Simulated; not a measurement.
## Li₂O: what changed settings do

All trials start from this input:

```yaml
crystal:
  lattice:
    - [0.0, 2.3268543819, 2.3268543819]
    - [2.3268543819, 0.0, 2.3268543819]
    - [2.3268543819, 2.3268543819, 0.0]
  atoms:
    - { symbol: Li, position: [0.75, 0.75, 0.75] }
    - { symbol: Li, position: [0.25, 0.25, 0.25] }
    - { symbol: O, position: [0.0, 0.0, 0.0] }
basis:
  ecutwfc: 420
kpoints:
  mp_grid: { grid: [6, 6, 6] }
hamiltonian:
  xc: pbe
scf:
  occupations: { method: gaussian, width: 0.1 }
output:
  forces: true
  stress: true
  eigenvalues: true
```

Command:

```bash
dft run input.yaml --threads 1 --pin off --max-ram 1331MiB --backend cpu --events-out ev --progress --plain --runs-dir out
```

The run converges in 6 SCF iterations on 16 irreducible k-points: pressure -1.37 GPa, gap on the sampled k-points 4.95 eV.

Settings here are deliberately varied, not converged. Each trial's input is given as a difference from the reference's; energies are extrapolated to zero smearing where there is one, and pressure is positive in compression.

Trial 1:

```diff
 basis:
-  ecutwfc: 420
+  ecutwfc: 190
 kpoints:
-  mp_grid: { grid: [6, 6, 6] }
+  mp_grid: { kspacing: 1.1 }
 scf:
+  n_extra_bands: 12
```

The run converges in 7 SCF iterations on 4 irreducible k-points: energy 2.92 eV per atom above the reference, pressure -5.72 GPa (unreliable at so low a cutoff), gap on the sampled k-points 5.28 eV. It warns that the cutoff lies under the recommended one, 420 eV for these potentials.

Trial 2:

```diff
 hamiltonian:
+  hubbard: { sites: [{ species: O, l: p, u_eff: 6.0 }] }
 scf:
+  max_iter: 30
+  convergence: { dr2_threshold: "1e-6 eV" }
```

The run converges in 7 SCF iterations on 16 irreducible k-points: pressure -5.98 GPa, gap on the sampled k-points 6.94 eV. It warns that the SCF threshold is loose for the forces; that the SCF threshold is loose for the stress. Under a U the state reached may not be the lowest.

Trial 3:

```diff
 basis:
+  ecutrho_ratio: 3
 scf:
+  mixing: { globalisation: backtrack }
+  max_iter: 2
+  convergence: { accept_max_iter: true }
```

It warns that the printed bands weren't solved further after the SCF; that the density cutoff lies under the recommended one. The run stops unconverged after 2 SCF iterations (the limit was accepted, so it prints numbers of an unconverged density).

Next try, with these keys changed back:

```diff
 scf:
-  max_iter: 2
-  convergence: { accept_max_iter: true }
+  max_iter: 98
```

The run converges in 4 SCF iterations on 16 irreducible k-points: energy 0.04 meV per atom above the reference, pressure -1.38 GPa, gap on the sampled k-points 4.95 eV. It warns that the density cutoff lies under the recommended one.

Trial 4:

```diff
-kpoints:
-  mp_grid: { grid: [6, 6, 6] }
+kpoints: {}
 scf:
+  max_iter: 62
```

The program refuses the input:

```text
Error: YAML parse error: error: line 12 column 10: kpoints: type `mp_grid` (a Monkhorst-Pack mesh) or `list` (k-points with their weights)
```

Trial 5 (volume scaled):

```diff
 crystal:
   lattice:
-    - [0.0, 2.3268543819, 2.3268543819]
-    - [2.3268543819, 0.0, 2.3268543819]
-    - [2.3268543819, 2.3268543819, 0.0]
+    - [0.0, 2.2614314746, 2.2614314746]
+    - [2.2614314746, 0.0, 2.2614314746]
+    - [2.2614314746, 2.2614314746, 0.0]
 basis:
-  ecutwfc: 420
+  ecutwfc: "31 Ry"
 scf:
-  occupations: { method: gaussian, width: 0.1 }
+  occupations: { method: gaussian }
+  n_extra_bands: 5
```

The run converges in 6 SCF iterations on 16 irreducible k-points: energy 8.94 meV per atom above the reference, pressure 6.12 GPa, gap on the sampled k-points 5.11 eV.

Trial 6:

```diff
 basis:
-  ecutwfc: 420
+  ecutwfc: 520
 hamiltonian:
+  hubbard: { sites: [{ species: Xx, l: d, u_eff: 4.0 }] }
+  dispersion: none
 scf:
-  occupations: { method: gaussian, width: 0.1 }
+  occupations: { method: gaussian, width: 0.0026 }
+  convergence: { dr2_threshold: "1e-13 eV" }
+  max_iter: 52
```

The program refuses the input:

```text
Error: YAML parse error: error: line 16 column 12: hamiltonian.hubbard: `Xx` is not an element symbol (H … Og, case-exact)
```

Next try, with these keys changed back:

```diff
 hamiltonian:
-  hubbard: { sites: [{ species: Xx, l: d, u_eff: 4.0 }] }
```

The run converges in 10 SCF iterations on 16 irreducible k-points: pressure -1.38 GPa, gap on the sampled k-points 4.95 eV.

Cost: 7 of the runs behind this (inputs of 3 atoms; 1 unconverged or failed) lasted 1 to 2.6 s of wall time each (median 1.6 s), on one thread (processor not recorded). Among them: PBE single point (5 runs), 1 to 2.1 s each; PBE+U single point, 2.6 s. The times give a sense of scale, and aren't a controlled comparison. The program was a development build.
